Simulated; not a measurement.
# Cu2Sb (Cuprostibite) (P4/nmm): reference runs

How does Cu2Sb (Cuprostibite) come out in PBE? The cell is run as given and disturbed, then over a range of volumes.

Everything below comes from runs of the program. Logs are shortened: lines on timing, memory, paths and dates and some standing lists are left out, and cuts for length are marked.

### Step 1. The structure

It takes space group P4/nmm (No. 129, tetragonal). Conventional cell: a = 4.001 Å, b = 4.001 Å, c = 6.104 Å, α = 90.00°, β = 90.00°, γ = 90.00°. Sb (site symmetry 4mm) has 9 Cu at 2.62 to 2.83 Å as nearest neighbours. Cu (site symmetry 4mm) is surrounded by 4 Cu at 2.59 Å and 5 Sb at 2.62 to 2.83 Å. Cu (site symmetry -4m2) has 8 Cu at 2.59 to 2.83 Å and 4 Sb at 2.71 Å as nearest neighbours.

### Step 2. Single point, PBE

File input.yaml:

```yaml
crystal:
  lattice:
    - [4.0006, 0.0, 0.0]
    - [0.0, 4.0006, 0.0]
    - [0.0, 0.0, 6.1043]
  atoms:
    - { symbol: Sb, position: [0.0, 0.5, 0.3] }
    - { symbol: Sb, position: [0.5, 0.0, 0.7] }
    - { symbol: Cu, position: [0.0, 0.5, 0.73] }
    - { symbol: Cu, position: [0.5, 0.0, 0.27] }
    - { symbol: Cu, position: [0.5, 0.5, 0.0] }
    - { symbol: Cu, position: [0.0, 0.0, 0.0] }
hamiltonian:
  xc: pbe
  pseudopotentials: { kind: paw }
kpoints:
  mp_grid: { grid: [7, 7, 5] }
scf:
  occupations: { method: fermi_dirac, width: 0.05 }
output:
  forces: true
  stress: true
  eigenvalues: true
  write_density: true
  write_potential: true
  elf: true
  volumetric_format: npy
```

Potentials or basis: built-in PAW.

Started as:

```console
$ dft run input.yaml --threads 2 --pin off --max-ram 5120MiB --backend cpu --events-out ev --progress --plain --runs-dir out
```

Standard output:

```text
Warning: RAYON_NUM_THREADS=2 ignored (pool sized by the plan → 2); use --threads N
Engine: dft, x86_64-unknown-linux-gnu
Pseudopotentials: kind: paw
Pseudopotential: Sb, paw, valence charge 15, recommended cutoff 420 eV (normal), Sb.paw
Pseudopotential: Cu, paw, valence charge 19, recommended cutoff 420 eV (normal), Cu.paw
Functional definition: PBE
  parameter kappa = 0.804
  parameter beta = 0.06672455060314922
  exchange = pbe_x(kappa = kappa, mu = beta*pi^2/3)
  correlation = pbe_c(beta = beta)
Crystal: 6 atoms, lattice volume = 97.698 Å³
Basis set: ecut = 420 eV, 1901 PW (Γ), exchange–correlation on 54×54×90 points (8 copies of the dense FFT grid, shifted against one another)
Bands: 64, of which v1, the nominal top of the filled ones, is band 53 counted from 1 (52 counted from 0)
Symmetry: 16 space group operations
Space group: P4/nmm (ITA 129), of the structure as read, at distance tolerance 4.6e-5 Å
k-points: 30 of 245
Non-local potential: Sb, projectors of the file, l = 0: 2, l = 1: 2, l = 2: 2, l = 3: 2
Non-local potential: Cu, projectors of the file, l = 0: 3, l = 1: 2, l = 2: 3, l = 3: 1
PAW form: soft (Blöchl's): semilocal exchange-correlation on the pseudo side does not see the compensation charge
PAW one-centre angular grid: Sb, 590 points (default); XC on 64 Gauss nodes
PAW one-centre angular grid: Cu, 590 points (default); XC on 64 Gauss nodes
Initial density: superposition of atomic densities (neutral atoms: chi_scale 0, normalization atom), corrected by the library's trained network
Initial wavefunctions: pseudopotential atomic-orbital guess
Functional: x = pbe(κ = 0.804, μ = 0.2195149727645171), c = pbe(β = 0.06672455060314922)
SCF iter   1: F=—  HF=-39469.511511 eV  |F-HF|=—  |Δ(HF+E_count)|=         —  Δρ=2.39e-3  dr2=3.72e-3  ethr=1.77e-3  ⟨swp⟩=5.8  Hψ=7121  notcnv=0  defer=20
preconditioner: auto → Kerker (q_TF=auto, 2.766 Å⁻¹)  [metal: Δε(μ)=0.021 eV  Ē_g=15.710 eV  σ=0.050 eV  W_gap=0.10  n_scr=36 (ndim 8)  ℏωp=32.3 eV  f_vac=0.008  D(μ)=2.88/eV (n_scr^D=20)]
SCF iter   2: F=—  HF=-39469.511305 eV  |F-HF|=—  |Δ(HF+E_count)|=   2.07e-4  Δρ=9.22e-4  dr2=6.75e-4  ethr=3.51e-6  ⟨swp⟩=2.1  Hψ=3305  notcnv=0  defer=47
SCF iter   3: F=—  HF=-39469.511364 eV  |F-HF|=—  |Δ(HF+E_count)|=   6.00e-5  Δρ=5.93e-4  dr2=3.31e-4  ethr=6.37e-7  ⟨swp⟩=2.0  Hψ=2519  notcnv=0  defer=47
SCF iter   4: F=—  HF=-39469.511360 eV  |F-HF|=—  |Δ(HF+E_count)|=   4.26e-6  Δρ=1.14e-4  dr2=1.47e-5  ethr=3.12e-7  ⟨swp⟩=2.1  Hψ=2647  notcnv=0  defer=47
SCF iter   5: F=—  HF=-39469.511377 eV  |F-HF|=—  |Δ(HF+E_count)|=   1.67e-5  Δρ=5.74e-5  dr2=2.82e-6  ethr=1.39e-8  ⟨swp⟩=2.0  Hψ=2637  notcnv=0  defer=47
SCF iter   6: F=—  HF=-39469.511377 eV  |F-HF|=—  |Δ(HF+E_count)|=   2.89e-7  Δρ=1.63e-5  dr2=2.08e-7  ethr=2.66e-9  ⟨swp⟩=2.1  Hψ=2772  notcnv=0  defer=47
SCF iter   7: F=—  HF=-39469.511377 eV  |F-HF|=—  |Δ(HF+E_count)|=   3.36e-8  Δρ=1.45e-5  dr2=1.34e-7  ethr=9.43e-11  ⟨swp⟩=12.9  Hψ=13381  notcnv=0
SCF iter   8: F=-39469.511377 eV  HF=-39469.511377 eV  |F-HF|=2.04e-8  |Δ(HF+E_count)|=   1.47e-8  Δρ=5.13e-6  dr2=2.15e-8  ethr=9.43e-11  ⟨swp⟩=8.0  Hψ=11271  notcnv=0
SCF 1 converged in 8 iterations: F = -39469.511377 eV  dr2 = 2.15e-8
SCF converged after 8 iterations
Free energy (F): -39469.511377 eV
Harris-Foulkes:  -39469.511377 eV  (|F-HF|=2.04e-8)
Internal energy: -39469.489277 eV  (E = F + TS)
E sigma→0 (E₀):  -39469.500327 eV
Entropy (-TS):   -0.022100 eV (-3.683 meV/atom)
Fermi energy:    14.856515 eV
--- Per-component energies (eV) ---
  E_band       = -1810.889046
  E_kinetic    = 1616.433421
  E_local      = -22155.717957  (includes V_loc(G=0)·N_el)
  E_nonlocal   = 2298.214599
  E_hartree    = 9952.994696
  E_xc         = -635.009068
  E_vxc        = -654.869930  (∫ρ·V_xc dr)
  E_paw        = -15815.742065  (= ΣΔE_a)
  E_vpaw       = -2820.942173  (= ΣTr[D̂ρ^β])
  E_aug_tail   = 0.001135  (compensation charges beyond the density's cutoff)
  E_ewald      = -14730.664037
  E_smearing   = -0.022100  (= −TS)
  E_closure    = -0.000000  (closes the sum)
  Σ components = -39469.511377   (vs F -39469.511377, Δ=0.00e0)
--- Forces (eV/Å), atoms counted from 1 ---
  atom   1  Sb     0.00000000     0.00000000     0.03204498
  atom   2  Sb     0.00000000     0.00000000    -0.03204498
  atom   3  Cu     0.00000000     0.00000000     0.12531954
  atom   4  Cu     0.00000000     0.00000000    -0.12531954
  atom   5  Cu     0.00000000     0.00000000     0.00000000
  atom   6  Cu     0.00000000     0.00000000    -0.00000000
  max |Σ_I F_I| component: 2.78e-17 eV/Å
--- Stress (GPa, compression-positive) ---
        2.169934       0.000000       0.000000
        0.000000       2.169934       0.000000
        0.000000       0.000000       2.745207
  P = ⅓ Tr σ = 2.3617 GPa (23.617 kbar)
--- Band table (eV; the first three rows and the last of 30) ---
  k-point 0: bands = ["-98.2765", "-98.2745", "-97.9793", "-97.9793", "-55.7052", "-55.7017", "-55.6349", "-55.6349", "-55.6195", "-55.6195", "-55.3648", "-55.3648", "-55.3645", "-55.3645", "-55.3568", "-55.3559", "-14.3784", "-14.3716", "-14.3708", "-14.3619", "-14.3527", "-14.3527", "-14.3505", "-14.3415", "-14.3368", "-14.3368", "2.5471", "4.9203", "8.1935", "10.2134", "10.4481", "10.4481", "10.6620", "10.7298", "10.8697", "11.2512", "11.2512", "11.4678", "11.7946", "11.8799", "11.8799", "11.8938", "11.9830", "12.1404", "12.1835", "12.1835", "12.3036", "12.3093", "12.4216", "12.4440", "12.4440", "13.7920", "16.1545", "16.1545", "16.4885", "17.5398", "17.8642", "19.5695", "19.5695", "20.0331", "20.6819", "21.5272", "22.4092", "22.4092"]
  k-point 1: bands = ["-98.2765", "-98.2745", "-97.9794", "-97.9793", "-55.7053", "-55.7017", "-55.6349", "-55.6349", "-55.6195", "-55.6195", "-55.3648", "-55.3648", "-55.3644", "-55.3644", "-55.3568", "-55.3559", "-14.3781", "-14.3715", "-14.3711", "-14.3621", "-14.3524", "-14.3524", "-14.3505", "-14.3413", "-14.3371", "-14.3371", "2.6931", "4.5380", "8.5311", "10.1411", "10.4439", "10.4439", "10.6648", "10.7618", "11.0269", "11.2849", "11.2849", "11.4290", "11.7734", "11.7969", "11.7969", "11.8482", "11.9268", "11.9268", "12.0014", "12.1348", "12.3191", "12.3932", "12.4216", "12.9318", "12.9318", "13.7036", "15.7046", "15.7046", "16.2976", "17.9389", "18.1864", "19.1449", "19.4768", "20.0582", "20.0582", "22.3957", "22.7235", "22.7235"]
  k-point 2: bands = ["-98.2765", "-98.2745", "-97.9794", "-97.9793", "-55.7052", "-55.7017", "-55.6349", "-55.6349", "-55.6195", "-55.6195", "-55.3648", "-55.3648", "-55.3644", "-55.3644", "-55.3568", "-55.3560", "-14.3775", "-14.3717", "-14.3713", "-14.3623", "-14.3519", "-14.3519", "-14.3504", "-14.3411", "-14.3376", "-14.3376", "3.1088", "3.8174", "9.1548", "9.7495", "10.4373", "10.4373", "10.6694", "10.8229", "11.3455", "11.3455", "11.3569", "11.3939", "11.6439", "11.6439", "11.7243", "11.7447", "11.8052", "11.8052", "12.0254", "12.1275", "12.3331", "12.4216", "12.8586", "13.4376", "13.6343", "13.6343", "14.8806", "14.8806", "16.2990", "17.1653", "18.1428", "18.8403", "19.5082", "20.9131", "20.9131", "23.0960", "23.0960", "23.7881"]
  k-point 29: bands = ["-98.2755", "-98.2754", "-97.9793", "-97.9793", "-55.7041", "-55.7039", "-55.6365", "-55.6357", "-55.6186", "-55.6178", "-55.3654", "-55.3654", "-55.3645", "-55.3645", "-55.3557", "-55.3556", "-14.3740", "-14.3735", "-14.3581", "-14.3576", "-14.3560", "-14.3553", "-14.3395", "-14.3389", "-14.3387", "-14.3386", "5.1272", "5.2182", "8.7677", "9.0670", "9.5188", "10.0523", "10.3577", "10.5403", "10.7949", "10.9305", "11.1151", "11.1870", "11.3020", "11.3818", "11.4410", "11.4629", "12.0097", "12.0264", "12.0908", "12.1483", "12.1976", "12.2894", "12.3367", "12.3649", "12.4533", "12.6088", "12.9327", "13.2949", "16.7704", "17.3271", "18.8962", "19.0195", "19.7598", "19.9058", "21.1868", "21.9193", "25.5158", "26.0385"]
```

Run time: 6 s. Hardware: 2 threads of Intel Xeon at 2.80GHz (Skylake/Cascade Lake), shared host; peak memory 0.54 GiB.

Results:

```yaml
Free_energy: -39469.5114 eV
Pressure: 2.4 GPa
Largest_force: 0.125 eV/Å
Band_gap_on_the_k_mesh: none (metal or under the smearing width)
```

Forces on the atoms (eV/Å):
```
Sb   0.000  0.000  0.032
Sb   0.000  0.000 -0.032
Cu   0.000  0.000  0.125
Cu   0.000  0.000 -0.125
Cu   0.000  0.000  0.000
Cu   0.000  0.000  0.000
```

Spin-orbit coupling is left out, which matters for the levels of Sb.

(Part 1 of 2 ends here.)
